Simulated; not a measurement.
Runs of the program on SnS. Symmetry: Pnma, No. 62, orthorhombic system. Conventional cell: a = 11.200 Å, b = 3.987 Å, c = 4.334 Å, α = 90.00°, β = 90.00°, γ = 90.00°. Sn (site symmetry m) has 3 S at 2.63 to 2.67 Å as nearest neighbours. S (site symmetry m) has 3 Sn at 2.63 to 2.67 Å as nearest neighbours.

| task | level | cell | points for each segment of the path | gap on the mesh (eV) | pressure (GPa) | relaxed volume (Å³/atom) | largest force (eV/Å) |
| --- | --- | --- | --- | --- | --- | --- | --- |
| band structure | LDA | as given | 10 | 0.93 | (d) | - | (c) |
| relaxation of cell and atoms | LDA | relaxed | - | 0.64 | 0.0 | 22.73 | - |
| relaxation of cell and atoms | BLYP | relaxed | - | (a) | 0.0 | 32.46 | - |
| relaxation of cell and atoms | RPBE+D4 | relaxed | - | 0.68 | 0.0 | 23.15 | - |
| relaxation of cell and atoms | RPBE+D3(BJ) | relaxed | - | (b) | 0.0 | 18.84 | 0.01 |

Alike in all rows: potentials or basis built-in PAW; no spin polarisation; k mesh 3 × 7 × 6; cutoff (eV) 420; smearing fermi-dirac 0.05 eV.

Question: Estimate the missing entries.

Answer: (a) 1.64; (b) none; (c) 0.07; (d) -2.4.

Caveats: the PAW data sets come from PBE, with cores solved anew for the run's functional, which leaves a small shift of forces and pressure; spin-orbit coupling is left out, which moves the levels of the heavy elements (some runs); the plane-wave basis is chosen anew once the cell has moved, so the energies of steps on either side of that aren't comparable (some runs); odd divisions of the mesh miss points on the zone boundary, where band edges often lie, so the gap on the mesh can be too wide (some runs); the volume moved by over 15 % (some runs); the k mesh misses the band edges, so the gap on the mesh is wider than the one along the path (some runs); this functional lacks dispersion, which binds the layers, so the pressure and a relaxed spacing across them are unreliable, and here the layers came unbound (some runs).

A k mesh can miss the band edges, and the runs leave out spin-orbit coupling on Sn.

Runs at the PBE level aren't shown here.

Wall times with 8 atoms in the input: LDA band structure, 26 s; LDA cell relaxation, 46 s; RPBE+D3(BJ) cell relaxation, 52 s; RPBE+D4 cell relaxation, 57 s; BLYP cell relaxation, 90 s. They ran on 4 threads of Intel Xeon at 2.7 GHz. Launch command: `dft run input.yaml --threads 4 --pin off --max-ram 11264MiB --backend cpu --events-out ev --progress --plain --runs-dir out`. This isn't a like-for-like benchmark. The hosts were shared, and the program was a development build.
